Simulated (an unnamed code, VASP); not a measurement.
One calculation of HgTe, two programs

```
Hg Te
1.0
    -0.01302    3.06493    3.02385
     2.99127    0.00942    3.00142
     2.99247    3.04370    0.00822
Hg Te
1 1
Direct
  0.00430 0.99737 0.00500
  0.49570 0.50263 0.49500
```

Change from the starting cell: all atoms moved at random, cell strained at random.

Alike in both runs: task single point; functional PBEsol; k mesh 10 × 10 × 10; occupations gaussian, width 0.1 eV; no spin polarisation.

```csv
,VASP,unnamed code
version,VASP 6.6.1,unnamed code
potentials or method,"VASP PAW PBE potentials, release 64 (Hg, Te)","scalar-relativistic, plane waves, PAW"
plane-wave cutoff (eV),520,420
valence electrons in the cell,18,36
```

```tsv
	VASP	unnamed code	unnamed code less VASP
gap on the k mesh at the Fermi level (eV)	none	none	-
pressure (GPa)	-0.8	-0.9	-0.17
largest component of the traceless stress (GPa)	0.70	0.68	-0.023
rms of the force components (eV/Å)	0.064	0.063	-0.0012
```

Atom by atom the forces differ by 0.001 eV/Å (rms over components). A gap of «none» marks a metal or a gap that the smearing closes. The functional is the same, so the differences come from potentials, cutoffs and numerics. The two sets of potentials don't hold the same shells in valence.

Caveats: the PAW data sets were made with another functional, which shifts forces and pressure a little (VASP). Spin-orbit coupling is left out, which matters for the levels of Hg, Te.

How long it took:

- unnamed code: 130 s of wall time on 1 thread (processor not recorded), started by `dft run input.yaml --threads 1 --pin off --max-ram 1331MiB --backend cpu --events-out ev --progress --plain --runs-dir out`.

Each run was timed once on a shared host, so it is rough. A run may also have computed things that aren't shown. The unnamed code was a development build. These times show the scale of the cost.
